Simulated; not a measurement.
## PdRh: band structure with PBEsol

The system is PdRh.

```xyz
2
Lattice="1.3792 0.7963 4.4952 -1.3792 0.7963 4.4952 0.0000 -1.5926 4.4952" Properties=species:S:1:pos:R:3 pbc="T T T"
Pd    0.0000    0.0000    0.0000
Rh    0.0000    0.0000    6.7429
```

The cell comes from a database or a generator and needn't be the stable form of this composition.

* Program: an electronic-structure code
* Task: band structure
* Functional: PBEsol
* Potentials or basis: all-electron LAPW, scalar-relativistic
* Cutoff: 265 eV (chosen from the basis error)
* Basis error allowed: 0.001 eV/atom
* k mesh: 8 × 8 × 8
* Occupations: fermi-dirac, width 0.05 eV
* Spin: no spin polarisation

- Pressure: -11.7 GPa
- Band gap along the path: none (metal or under the smearing width)

Stress tensor (GPa, compression positive):
```
-11.97   0.00   0.00
  0.00 -11.97   0.00
  0.00   0.00 -11.14
```

Levels at the corners of the path, in eV from the Fermi level:
| point | band 25 | band 26 | band 27 | band 28 | band 29 | band 30 | band 31 | band 32 |
| --- | --- | --- | --- | --- | --- | --- | --- | --- |
| Γ | -2.84 | -1.18 | -1.18 | 0.25 | 0.25 | 0.75 | 7.49 | 15.60 |
| L | -1.96 | -1.19 | -0.19 | 0.68 | 3.45 | 3.97 | 8.88 | 9.44 |
| B1 | -1.50 | -1.35 | -0.22 | 0.16 | 6.13 | 6.36 | 7.49 | 7.61 |

Wall time 77 s on 1 thread of Intel(R) Xeon(R) Processor @ 2.50GHz (Skylake/Cascade Lake), on a shared host, peak memory 0.43 GiB.

Caveat: the k mesh is thin for a metal, which can move the energy by tens of meV per atom.
